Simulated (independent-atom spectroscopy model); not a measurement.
**MgSn₄Ru: neutron scattering length density**

Material: MgSn₄Ru, density 7.832 g/cm³ (from a cell in the Crystallography Open Database). Calculated from tabulated bound coherent scattering lengths (real part) and cross sections, with absorption scaled as 1/v; nuclear scattering only.

Input settings:

```yaml
task: "neutron"
elements: ["Mg", "Sn", "Ru"]
counts: [1, 4, 1]
density: 7.832   # g/cm^3
wavelength: 2.5   # A
hydrogen: "none present"
```

Wavelength 2.5 Å.

- Scattering length density: 2.93 × 10⁻⁶ Å⁻²
- Critical q: 0.0121 Å⁻¹
- Absorption coefficient: 0.0560 cm⁻¹
- Incoherent coefficient: 0.00446 cm⁻¹
- N × coherent cross section (no crystal structure): 0.230 cm⁻¹
- 1/e length, absorption and incoherent: 165 mm
- X-ray scattering length density at Cu Kα (rₑNΣf₁, Henke): 56.8 × 10⁻⁶ Å⁻²
